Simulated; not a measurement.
**Cs₂LiIrC₆N₆: gradients before and after relaxing the atoms**

Start: a COD entry, atoms as given.

```cif
data_Cs2LiIrC6N6
_symmetry_space_group_name_H-M 'Fm-3m'
_symmetry_Int_Tables_number 225
_cell_length_a 10.7200
_cell_length_b 10.7200
_cell_length_c 10.7200
_cell_angle_alpha 90.000
_cell_angle_beta 90.000
_cell_angle_gamma 90.000
loop_
_atom_site_label
_atom_site_type_symbol
_atom_site_symmetry_multiplicity
_atom_site_Wyckoff_symbol
_atom_site_fract_x
_atom_site_fract_y
_atom_site_fract_z
Cs Cs 8 c 0.2500 0.2500 0.2500
Li Li 4 b 0.5000 0.5000 0.5000
Ir Ir 4 a 0.0000 0.0000 0.0000
C C 24 e 0.5000 0.5000 0.1868
N N 24 e 0.5000 0.5000 0.2926
```

One atom of each set is listed; the run and its k-mesh use a cell of 16 atoms with edges of 7.58, 7.58, 7.58 Å.

Computed with an electronic-structure code: DFT, PBE, plane waves and PAW, scalar-relativistic, 420 eV cutoff, Γ-centred 6×6×6 k-points, Fermi–Dirac smearing 0.05 eV.

The largest force at the start is 4.4 eV/Å. Relaxing the ions at fixed cell moves them by 0.043 Å at most (atom 12, N) and 0.027 Å rms.

| site | moved (Å) | first shell before | first shell after | V_zz before (10²¹ V/m²) | η before |
| --- | --- | --- | --- | --- | --- |
| C | 0.008 | 1 N at 1.13 Å, 1 Ir at 2.00 Å, angle 180° | 1 N at 1.17 Å, 1 Ir at 2.01 Å, angle 180° | -4.99 | 0.00 |
| N | 0.043 | 1 C at 1.13 Å, 1 Li at 2.22 Å, angle 180° | 1 C at 1.17 Å, 1 Li at 2.18 Å, angle 180° | -8.28 | 0.00 |

Task: How do the gradients change?

Result: 

| site | V_zz after | η after | change of V_zz |
| --- | --- | --- | --- |
| C | -4.79 | 0.00 | +0.20 |
| N | -7.61 | 0.00 | +0.67 |

The largest change of V_zz is on N, from -8.28 to -7.61. In per cent, |V_zz| changes by -4 on C, -8 on N (all sites that start above 0.5). Sites without a gradient aren't listed. Forces this large mark an entry whose positions are poorly determined or wrongly transcribed.

Without spin–orbit coupling the gradients at and beside Ir can be off by some per cent, at some sites by more. The database entry as given showed forces above 3 eV/Å or a pressure above 30 GPa, though relaxing it moves no atom far.

Timing: of two timed runs behind this (inputs of 16 atoms), the shorter needed 18 s of wall time and the longer 46 s, on one thread of Intel Xeon 6975P-C (Granite Rapids). Launch command: `dft run input.yaml --threads 1 --pin off --max-ram 2560MiB --backend cpu --events-out ev --progress --plain --runs-dir out`. The hosts were shared with other jobs. The program was a development build.
